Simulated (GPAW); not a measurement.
Pd:

```
Pd
1.0
     0.00000    1.94650    1.94650
     1.94650    0.00000    1.94650
     1.94650    1.94650    0.00000
Pd
1
Direct
  0.00000 0.00000 0.00000
```

| Item | Value |
| --- | --- |
| Program | GPAW 26.7.0 |
| Task | relaxation of cell and atoms |
| Functional | PBEsol |
| Dispersion | D4 |
| Potentials or basis | PAW data sets generated in the run's folder for this functional |
| Cutoff | 600 eV |
| Basis | pw |
| k mesh | 12 × 12 × 12 |
| Occupations | fermi-dirac, width 0.05 eV |
| Spin | no spin polarisation |

At the start: pressure -5.4 GPa; volume 14.75 Å³/atom.

Q: Where does the relaxation end?

A: Over 3 steps the energy falls by 7.1 meV/atom and the volume is 14.36 Å³/atom (-2.7 %); space group Fm-3m (No. 225, to 0.05 Å).

Step by step:
```tsv
step	energy change (eV)	largest force (eV/Å)	pressure (GPa)	volume (Å³)
1	0.0000	0.0000	-5.38	14.75
2	-0.0067	0.0000	-1.20	14.44
3	-0.0071	0.0000	0.06	14.35
```

Final structure:
```yaml
crystal:
  lattice:
    - [0.00000, 1.92897, 1.92897]
    - [1.92897, 0.00000, 1.92897]
    - [1.92897, 1.92897, 0.00000]
  atoms:
    - { symbol: Pd, position: [0.00000, 0.00000, 0.00000] }
```

Caveat: the real-space grid changes only in steps as the cell moves; pairwise dispersion overbinds metals, which lowers pressure and volume.

The PBEsol+D4 cell relaxation behind this took 19 s of wall time on one thread of Intel Xeon 6975P-C (Granite Rapids). The host was shared with other jobs.
